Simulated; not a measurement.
**HfRh3: do energies and stresses tell the same story?**

Computed with an electronic-structure code, DFT PBEsol, scalar-relativistic, plane waves, PAW.

Cutoff 420 eV; k points 12×12×12 on the computed 4-atom cell (Γ-centred); Gaussian smearing, width 0.10 eV; no spin polarisation.

Relaxed cell: Pm-3m, a = 3.895 Å, b = 3.895 Å, c = 3.895 Å, α = 90.00°, β = 90.00°, γ = 90.00°, 4 atoms in the primitive cell. Whether it is the stable form of this composition wasn't checked.

Energies at zero smearing and pressures from the stress tensor, at volumes with shape and atoms relaxed:
```csv
V (Å³/atom),E − E(first) (meV/atom),P (GPa)
13.883,0.00,17.60
14.326,-34.96,8.05
14.769,-45.65,0.00
15.212,-35.90,-6.77
15.655,-8.94,-12.48
```

Task: Check P = −dE/dV between neighbouring volumes, and get the bulk modulus from the pressures alone.

Result: With 1 eV/Å³ = 160.2 GPa:
```json
{"middle V (Å³/atom)": "14.104", "−ΔE/ΔV (GPa)": "12.640", "mean P (GPa)": "12.823"}
{"middle V (Å³/atom)": "14.547", "−ΔE/ΔV (GPa)": "3.867", "mean P (GPa)": "4.026"}
{"middle V (Å³/atom)": "14.990", "−ΔE/ΔV (GPa)": "-3.525", "mean P (GPa)": "-3.385"}
{"middle V (Å³/atom)": "15.433", "−ΔE/ΔV (GPa)": "-9.751", "mean P (GPa)": "-9.625"}
```

The two differ by 0.18 GPa at most. The mean of two end pressures misses the average over a step by about ΔV² P″/12, up to 0.14 GPa here; with that taken off 0.05 GPa remains. The stress is the derivative of the free energy, not of the energy at zero smearing, and with free energies 0.00 GPa remains. Around V = 14.769 Å³/atom, the two neighbours give B = −V ΔP/ΔV = 14.769 × 14.82 / 0.886 = 247.0 GPa, against B0 = 245.9 GPa from the Birch–Murnaghan fit of the energies.

Spin–orbit coupling is left out, which can shift energies with elements as heavy as these.

Wall-clock times with 4 atoms in the input, where recorded: PBEsol single point (5 runs), 9.2 to 52 s each; PBEsol cell relaxation, 58 s. They ran on one thread of Arm Neoverse V2. Launch command: `dft run input.yaml --threads 1 --pin off --max-ram 2560MiB --backend cpu --events-out ev --progress --plain --runs-dir out`. This isn't a like-for-like benchmark. The hosts were shared, so the times are rough. The program was a development build.
